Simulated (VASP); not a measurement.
# CsI (Fm-3m) in VASP: a series of runs

One crystal, CsI, is run at these levels: PBE; tasks: single point.

Program: VASP 6.6.1. These are calculated values, not measurements. Logs are shortened: lines on timing, memory, paths and dates and some standing lists are left out, and cuts for length are marked.

### Step 1. The structure

The structure is cubic, space group Fm-3m (No. 225). The conventional cell has a = 7.810 Å, b = 7.810 Å, c = 7.810 Å, α = 90.00°, β = 90.00°, γ = 90.00°. Around Cs (site symmetry m-3m) lie 6 I at 3.91 Å. I (site symmetry m-3m) has 6 Cs at 3.91 Å as nearest neighbours.

The cell comes from a database or a generator and needn't be the stable form of this composition.

### Step 2. Single point, PBE

Contents of INCAR:

```
SYSTEM = CsI
PREC     = Accurate       ! precision mode
ENCUT    = 520            ! plane-wave cutoff, eV
EDIFF    = 1E-6           ! SCF threshold, eV
ISMEAR   = 0              ! smearing method
SIGMA    = 0.02           ! smearing width, eV
LREAL    = .FALSE.        ! projectors in reciprocal space
LASPH    = .TRUE.         ! aspherical terms in the spheres
NELM     = 60             ! most SCF steps
ALGO     = Fast           ! electronic algorithm
ISIF     = 2              ! what is computed and relaxed
LWAVE    = .FALSE.        ! write WAVECAR
LCHARG   = .FALSE.        ! write CHGCAR
GGA      = PE             ! functional
NBANDS   = 15             ! bands
```

Contents of KPOINTS:

```
regular mesh
0
G
  6 6 6
  0 0 0
```

Contents of POSCAR:

```
CsI
5.5226
    0.000000000000      0.707109197117      0.707109197117
    0.707109197117      0.000000000000      0.707109197117
    0.707109197117      0.707109197117      0.000000000000
Cs I
1 1
Direct
    0.0000000000      0.0000000000      0.0000000000
    0.5000000000      0.5000000000      0.5000000000
```

Potentials or basis: VASP PAW PBE potentials, release 64 (Cs_sv, I).

The run is started by

```sh
$ cat potpaw_PBE.64/Cs_sv/POTCAR potpaw_PBE.64/I/POTCAR > POTCAR
$ mpirun -np 1 vasp_std > vasp.out
```

OUTCAR:

```text
SYSTEM = CsI
   PREC = Accurate
   ENCUT = 520
   EDIFF = 1E-6
   ISMEAR = 0
   LREAL = .FALSE.
   LASPH = .TRUE.
   NELM = 60
   ISIF = 2
   GGA = PE

 ion  position               nearest neighbor table
   1  0.000  0.000  0.000-
   2  0.500  0.500  0.500-

  LATTYP: Found a face centered cubic cell.
 ALAT       =     7.8101625040

  Lattice vectors:

 A1 = (   0.0000000000,   3.9050812520,   3.9050812520)
 A2 = (   3.9050812520,   0.0000000000,   3.9050812520)
 A3 = (   3.9050812520,   3.9050812520,   0.0000000000)

Analysis of symmetry for initial positions (statically):
=====================================================================
 Subroutine PRICEL returns:
 Original cell was already a primitive cell.

 Routine SETGRP: Setting up the symmetry group for a
 face centered cubic supercell.

 Subroutine GETGRP returns: Found 48 space group operations
 (whereof 48 operations were pure point group operations)
 out of a pool of 48 trial point group operations.

The static configuration has the point symmetry O_h .

Analysis of symmetry for dynamics (positions and initial velocities):
=====================================================================
 Subroutine PRICEL returns:
 Original cell was already a primitive cell.

 Routine SETGRP: Setting up the symmetry group for a
 face centered cubic supercell.

 Subroutine GETGRP returns: Found 48 space group operations
 (whereof 48 operations were pure point group operations)
 out of a pool of 48 trial point group operations.

The dynamic configuration has the point symmetry O_h .

 Subroutine INISYM returns: Found 48 space group operations
 (whereof 48 operations are pure point group operations),
 and found     1 'primitive' translations

----------------------------------------------------------------------------------------

                                     Primitive cell

  volume of cell :     119.1023

  direct lattice vectors                    reciprocal lattice vectors
     0.000000000  3.905081252  3.905081252    -0.128038309  0.128038309  0.128038309
     3.905081252  0.000000000  3.905081252     0.128038309 -0.128038309  0.128038309
     3.905081252  3.905081252  0.000000000     0.128038309  0.128038309 -0.128038309

  length of vectors
     5.522618869  5.522618869  5.522618869     0.221768856  0.221768856  0.221768856

  position of ions in fractional coordinates (direct lattice)
     0.000000000  0.000000000  0.000000000
     0.500000000  0.500000000  0.500000000

[... 78 lines left out ...]
   NELECT =      16.0000    total number of electrons
   NUPDOWN=      -1.0000    fix difference up-down
   EMIN   =  10.00;   EMAX   =-10.00  energy-range for DOS
   EFERMI =   0.00;   METHOD = LEGACY
   ISMEAR =     0;   SIGMA  =   0.02  broadening in eV -4-tet -1-fermi 0-gaus
   EFERMI_NEDOS =   21; number of points for ismear=-14 and -15
   IALGO  =     68    algorithm
   IMIX   =      4    mixing-type and parameters
     AMIX     =   0.40;   BMIX     =  1.00
     AMIX_MAG =   1.60;   BMIX_MAG =  1.00
  volume/ion in A,a.u.               =      59.55       401.87
  Fermi-wavevector in a.u.,A,eV,Ry     =   0.838445  1.584432  9.564767  0.702991
  Thomas-Fermi vector in A             =   1.952501
   LORBIT       =      0    0 simple, 1 ext, 2 COOP (PROOUT), +10 PAW based schemes
   GGA     = PE    functional components
   LHFCALC =     F    Hartree Fock is set to
   AEXX    =    0.0000 exact exchange contribution
   IVDW    =     0    specifies the selected vdW correction
   LEPSILON=     F    determine dielectric tensor
   LRPA    =     F    only Hartree local field effects (RPA)
 non-spin polarized calculation
 RMM-DIIS sequential band-by-band and
 Gauss-broadening in eV      SIGMA  =   0.02
  energy-cutoff  :      520.00
  volume of cell :      119.10
 maximum number of plane-waves:      3250
 NGX is ok and might be reduce to    42
   NGX = 21   NGY = 21   NGZ = 21

 number of electron      15.9999997 magnetization

 Free energy of the ion-electron system (eV)
  ---------------------------------------------------
  ext. energy  EPLUGINS =         0.00000000
  ---------------------------------------------------
  free energy    TOTEN  =        -5.50630806 eV

  energy without entropy =       -5.50630806  energy(sigma->0) =       -5.50630806

 E-fermi :  -0.6149     XC(G=0):  -6.7252

 val. band max:       -0.7533589628   @ k =   0.0000   0.0000   0.0000
 cond. band min:       3.1421691821   @ k =   0.0000   0.0000   0.0000
 fundamental gap:      3.8955281449
 Fermi energy:        -0.6148624590

 k-point     1 :       0.0000    0.0000    0.0000
  band No.  band energies     occupation
      1     -20.7144      2.00000
      2     -10.9412      2.00000
      3      -7.5113      2.00000
      4      -7.5113      2.00000
      5      -7.5113      2.00000
      6      -0.7534      2.00000
      7      -0.7534      2.00000
      8      -0.7534      2.00000
      9       3.1422      0.00000
     10       4.9129      0.00000
     11       4.9129      0.00000
     12       4.9129      0.00000
     13       5.4617      0.00000
     14       5.4617      0.00000
[... 257 lines left out ...]
      2     -10.9263      2.00000
      3      -7.6453      2.00000
      4      -7.5982      2.00000
      5      -7.5139      2.00000
      6      -1.0953      2.00000
      7      -1.0166      2.00000
      8      -0.9206      2.00000
      9       4.3052      0.00000
     10       5.6576      0.00000
     11       5.7435      0.00000
     12       6.2717      0.00000
     13       7.0124      0.00000
     14       7.5739      0.00000
     15       8.3794      0.00000

------------------------ aborting loop because EDIFF is reached ----------------------------------------

  FORCE on cell =-STRESS in cart. coord.  units (eV):
  Direction    XX          YY          ZZ          XY          YZ          ZX
  --------------------------------------------------------------------------------------
  -------------------------------------------------------------------------------------
  Total        0.1257167      0.1257167      0.1257167      0.0000000     -0.0000000     -0.0000000
  in kB        1.6911550      1.6911550      1.6911550      0.0000000     -0.0000000     -0.0000000
  external PRESSURE =       1.6911550 kB  Pullay stress =       0.0000000 kB

 VOLUME and BASIS-vectors are now :
 -----------------------------------------------------------------------------
  energy-cutoff  :      520.00
  volume of cell :      119.10
      direct lattice vectors                 reciprocal lattice vectors
     0.000000000  3.905081252  3.905081252    -0.128038309  0.128038309  0.128038309
     3.905081252  0.000000000  3.905081252     0.128038309 -0.128038309  0.128038309
     3.905081252  3.905081252  0.000000000     0.128038309  0.128038309 -0.128038309

 POSITION                                       TOTAL-FORCE (eV/Angst)
 -----------------------------------------------------------------------------------
      0.00000      0.00000      0.00000        -0.000000     -0.000000      0.000000
      3.90508      3.90508      3.90508         0.000000      0.000000      0.000000
 -----------------------------------------------------------------------------------
    total drift:                               -0.000000     -0.000000     -0.000000

  FREE ENERGIE OF THE ION-ELECTRON SYSTEM (eV)
  ---------------------------------------------------
  free  energy   TOTEN  =        -5.5063080567 eV

  energy  without entropy=       -5.5063080567  energy(sigma->0) =       -5.50630806
```

stdout:

```text
POSCAR found type information on POSCAR CsI
 POSCAR found :  2 types and       2 ions
 scaLAPACK will be used
 LDA part: xc-table for (Slater+PW92), standard interpolation
 POSCAR, INCAR and KPOINTS ok, starting setup
 FFT: planning ... GRIDC
 FFT: planning ... GRID_SOFT
 FFT: planning ... GRID
 WAVECAR not read
 entering main loop
```

It took 35 s on 1 thread of Intel Xeon Platinum 8488C (Sapphire Rapids), shared host; peak memory 0.25 GiB.

What came out:

| Property | Result |
| --- | --- |
| Free energy | -5.5063 eV |
| Pressure | 0.2 GPa |
| Band gap on the k mesh | 3.90 eV, direct |

Caveat: spin-orbit coupling is left out, which moves the levels of the heavy elements.

### Step 3. Single point, PBE

Contents of run.py:

```python
from ase.calculators.vasp import Vasp
from ase.dft.bandgap import bandgap
from ase.io import read

atoms = read('POSCAR')
calc = Vasp(
    directory='calc',
    xc='pbe',
    pp='PBE',
    setups='materialsproject',
    prec='Accurate',
    encut=520,
    ediff=1e-07,
    ismear=0,
    sigma=0.02,
    lreal=False,
    lasph=True,
    nelm=60,
    algo='Normal',
    isif=2,
    lwave=False,
    lcharg=True,
    lelf=True,
    lvhar=True,
    kpts=[6, 6, 6],
    gamma=True,
    nbands=15,
)
atoms.calc = calc

print('energy (eV):', atoms.get_potential_energy())
print('free energy (eV):', atoms.get_potential_energy(force_consistent=True))
print('forces (eV/A):')
print(atoms.get_forces())
print('stress (eV/A^3, Voigt):', atoms.get_stress())
print('Fermi level (eV):', calc.get_fermi_level())
gap, top, bottom = bandgap(calc)
print('band gap (eV):', gap, 'from (spin, k, band)', top, 'to', bottom)
```

Contents of POSCAR:

```
CsI
1.0
    0.0000000000      3.9050812520      3.9050812520
    3.9050812520      0.0000000000      3.9050812520
    3.9050812520      3.9050812520      0.0000000000
Cs I
1 1
Direct
    0.0000000000      0.0000000000      0.0000000000
    0.5000000000      0.5000000000      0.5000000000
```

Potentials or basis: VASP PAW PBE potentials, release 64 (Cs_sv, I).

The run is started by

```sh
$ python run.py
```

Standard output:

```text
energy (eV): -5.50630809
free energy (eV): -5.50630809
forces (eV/A):
[[ 0.  0.  0.]
 [-0. -0. -0.]]
stress (eV/A^3, Voigt): [-0.00104412 -0.00104412 -0.00104412 -0.         -0.          0.        ]
Fermi level (eV): -0.61483048
band gap (eV): 3.8954 from (spin, k, band) (0, np.int64(0), np.int64(7)) to (0, np.int64(0), np.int64(8))
```

OUTCAR:

```text
ENCUT = 520.000000
   EDIFF = 1.00e-07
   GGA = PE
   PREC = Accurate
   ISIF = 2
   ISMEAR = 0
   NELM = 60
   LASPH = .TRUE.
   LREAL = .FALSE.

 ion  position               nearest neighbor table
   1  0.000  0.000  0.000-
   2  0.500  0.500  0.500-

[... 477 lines left out ...]
  Total        0.1243566      0.1243566      0.1243566      0.0000000     -0.0000000      0.0000000
  in kB        1.6728579      1.6728579      1.6728579      0.0000000     -0.0000000      0.0000000
  external PRESSURE =       1.6728579 kB  Pullay stress =       0.0000000 kB

 VOLUME and BASIS-vectors are now :
 -----------------------------------------------------------------------------
  energy-cutoff  :      520.00
  volume of cell :      119.10
      direct lattice vectors                 reciprocal lattice vectors
     0.000000000  3.905081252  3.905081252    -0.128038309  0.128038309  0.128038309
     3.905081252  0.000000000  3.905081252     0.128038309 -0.128038309  0.128038309
     3.905081252  3.905081252  0.000000000     0.128038309  0.128038309 -0.128038309

 POSITION                                       TOTAL-FORCE (eV/Angst)
 -----------------------------------------------------------------------------------
      0.00000      0.00000      0.00000         0.000000      0.000000      0.000000
      3.90508      3.90508      3.90508        -0.000000     -0.000000     -0.000000
 -----------------------------------------------------------------------------------
    total drift:                               -0.000000     -0.000000     -0.000000

  FREE ENERGIE OF THE ION-ELECTRON SYSTEM (eV)
  ---------------------------------------------------
  free  energy   TOTEN  =        -5.5063080910 eV

  energy  without entropy=       -5.5063080910  energy(sigma->0) =       -5.50630809
```

INCAR:

```text
ENCUT = 520.000000
SIGMA = 0.020000
EDIFF = 1.00e-07
ALGO = Normal
GGA = PE
PREC = Accurate
ISIF = 2
ISMEAR = 0
NBANDS = 15
NELM = 60
LASPH = .TRUE.
LCHARG = .TRUE.
LELF = .TRUE.
LVHAR = .TRUE.
LWAVE = .FALSE.
LREAL = .FALSE.
```

It took 36 s on 1 thread of Intel Xeon Platinum 8488C (Sapphire Rapids), shared host; peak memory 0.25 GiB.

What came out:

```yaml
Free_energy: -5.5063 eV
Pressure: 0.2 GPa
Band_gap_on_the_k_mesh: 3.90 eV, direct
```

Caveat: spin-orbit coupling is left out, which moves the levels of the heavy elements. As with any semilocal functional, this PBE gap is likely too small.
